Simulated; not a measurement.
# LuBi under changes of volume

One of the cells (29.848 Å³/atom); the others are scaled copies at fixed shape and fractional positions:

```
Bi Lu
1.0
     0.00000    3.10197    3.10197
     3.10197    0.00000    3.10197
     3.10197    3.10197    0.00000
Bi Lu
1 1
Direct
  0.00000 0.00000 0.00000
  0.50000 0.50000 0.50000
```

The cell comes from a database or a generator and needn't be the stable form of this composition.

* Program: an electronic-structure code
* Functional: r2SCAN
* Potentials or basis: built-in PAW
* Cutoff: 500 eV (not typed: the program's choice for these potentials)
* k mesh: 8 × 8 × 8
* Occupations: fermi-dirac, width 0.05 eV
* Spin: no spin polarisation

| volume (Å³/atom) | energy over the lowest point (meV/atom) | pressure (GPa) |
| --- | --- | --- |
| 28.057 | ? | ? |
| 28.654 | 9.16 | 2.6 |
| 29.251 | 2.12 | 1.2 |
| 29.848 | 0.00 | -0.1 |
| 30.445 | 2.32 | -1.2 |
| 31.042 | 8.66 | -2.2 |
| 31.639 | 18.67 | -3.2 |

Problem. What does the run at 28.057 Å³/atom give?

Solution. Energy over the lowest point 21.70 meV/atom; pressure 4.2 GPa.

Worked out: A Birch-Murnaghan fit of order 3 (a polynomial in V^(-2/3)) to the other rows has its minimum at 29.83 Å³/atom with B0 = V·E''(V) = 60 GPa and B' = 3.9. It gives 21.61 meV/atom at 28.057 Å³/atom, against the run's 21.70, and -dE/dV = 4.1 GPa, against 4.2.

Energies are extrapolated to zero smearing.

Caveats: the PAW data sets come from PBE, with cores solved anew for the run's functional, which leaves a small shift of forces and pressure.

Timing: 7 timed runs behind this (r2SCAN single point; inputs of 2 atoms) took 3.4 to 5.5 s of wall time each (median 4.3 s), on 2 threads of AMD EPYC 7R43 (Zen 3). Launch command: `dft run input.yaml --threads 2 --pin off --max-ram 5632MiB --backend cpu --events-out ev --progress --plain --runs-dir out`. The hosts were shared with other jobs. The program was a development build.
